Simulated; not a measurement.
Input of a run:

input.yaml

```yaml
crystal:
  lattice:
    - [4.9165578074, 0.0, 0.0]
    - [-2.4582789037, 4.2578639604, 0.0]
    - [0.0, 0.0, 5.4316252501]
  atoms:
    - { symbol: Si, position: [0.46879823, 0.0, 0.6666666667] }
    - { symbol: Si, position: [0.53120177, 0.53120177, 0.0] }
    - { symbol: Si, position: [0.0, 0.46879823, 0.3333333333] }
    - { symbol: O, position: [0.73143979, 0.14453836, 0.4521804] }
    - { symbol: O, position: [0.85546164, 0.58690143, 0.1188470667] }
    - { symbol: O, position: [0.41309857, 0.26856021, 0.7855137333] }
    - { symbol: O, position: [0.26856021, 0.41309857, 0.2144862667] }
    - { symbol: O, position: [0.58690143, 0.85546164, 0.8811529333] }
    - { symbol: O, position: [0.14453836, 0.73143979, 0.5478196] }
hamiltonian:
  xc: lda
  pseudopotentials: { kind: paw }
kpoints:
  mp_grid: { grid: [6, 6, 5] }
  band_path:
    path:
      - [[0.0, 0.0, 0.0], [0.5, 0.0, 0.0], [0.3333333333, 0.3333333333, 0.0], [0.0, 0.0, 0.0], [0.0, 0.0, 0.5], [0.5, 0.0, 0.5], [0.3333333333, 0.3333333333, 0.5], [0.0, 0.0, 0.5]]
      - [[0.5, 0.0, 0.5], [0.5, 0.0, 0.0]]
      - [[0.3333333333, 0.3333333333, 0.0], [0.3333333333, 0.3333333333, 0.5]]
    npoints: 10
scf:
  occupations: { method: fermi_dirac, width: 0.05 }
  n_extra_bands: 22
output:
  forces: true
  stress: true
  eigenvalues: true
  fatbands: true
```

Potentials or basis: built-in PAW.

The run is started by

```bash
$ dft run input.yaml --threads 4 --pin off --max-ram 11264MiB --backend cpu --events-out ev --progress --plain --runs-dir out
```

What does it give for the band gap along the path?

5.71 eV, indirect (least direct gap 6.00 eV).

Predict the pressure.

-1.9 GPa.

Predict the largest force.

0.057 eV/Å.

Forces in eV/Å, atoms in the order of the input:
```
Si   0.036  0.000  0.000
Si  -0.018 -0.031  0.000
Si  -0.018  0.031  0.000
O   -0.021  0.051  0.015
O   -0.034 -0.044  0.015
O    0.055 -0.007  0.015
O   -0.034  0.044 -0.015
O   -0.021 -0.051 -0.015
O    0.055  0.007 -0.015
```

Caveat: the pressure holds a Pulay correction of +0.8 GPa for the finite cutoff; the PAW data sets come from PBE, with cores solved anew for the run's functional, which leaves a small shift of forces and pressure.

Run time: the LDA band structure behind this (9 atoms in its input) took 29 s (wall time) on 4 threads of Arm Neoverse N1, with a peak memory of 0.53 GiB. The host was shared, and the program was a development build.
